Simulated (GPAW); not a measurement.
Runs of GPAW 26.7.0 on MnS. The structure is cubic, space group F-43m (No. 216). The conventional cell has a = 4.947 Å, b = 4.947 Å, c = 4.947 Å, α = 90.00°, β = 90.00°, γ = 90.00°. Mn (site symmetry -43m) has 4 S at 2.14 Å as nearest neighbours. S (site symmetry -43m) is surrounded by 4 Mn at 2.14 Å. The cell is a database's computed one.

```csv
task,level,potentials or basis,band path,band points,eigensolver,pressure (GPa),moment (μB),V0 of scaled cells (Å³/atom),B0 (GPa)
equation of state,WC,"PAW data sets generated in the run's folder for this functional, pw",-,-,-,-,-,14.93,149
band structure,AM05,"PAW data sets generated in the run's folder for this functional, pw","GXWKGLUWLK,UX",100,-,-2.4,0.26,-,-
equation of state,BLYP+D3,"PAW data sets generated in the run's folder for this functional, pw",-,-,davidson,-,-,(a),(b)
band structure,mBEEF,"GPAW PAW data sets (gpaw-data 1.2.1), pw","GXWKGLUWLK,UX",100,-,38.9,3.89,-,-
```

Alike in all rows: spin collinear, ferromagnetic start; cell as given; k mesh 8 × 8 × 8; cutoff (eV) 600; smearing fermi-dirac 0.05 eV.

Q: Estimate the missing entries.

A: (a) 15.94; (b) 125.

Caveats: the moment fell far below its start of 4 μB, so a state of higher moment may lie lower in energy (some runs); the pressure on the cell as given is tens of GPa (some runs); the PAW data sets were made with another functional, which shifts forces and pressure a little (some runs); a cell with one magnetic atom can't hold antiferromagnetic order, which such compounds often take (some runs).

Wall times with 2 atoms in the input: AM05 band structure, 63 s; mBEEF band structure, 2 min; BLYP+D3 equation of state, 3.7 min; WC equation of state, 5.4 min. They ran on one thread of Intel Xeon Platinum 8488C (Sapphire Rapids). This isn't a like-for-like benchmark. The hosts were shared with other jobs, which can slow a run.
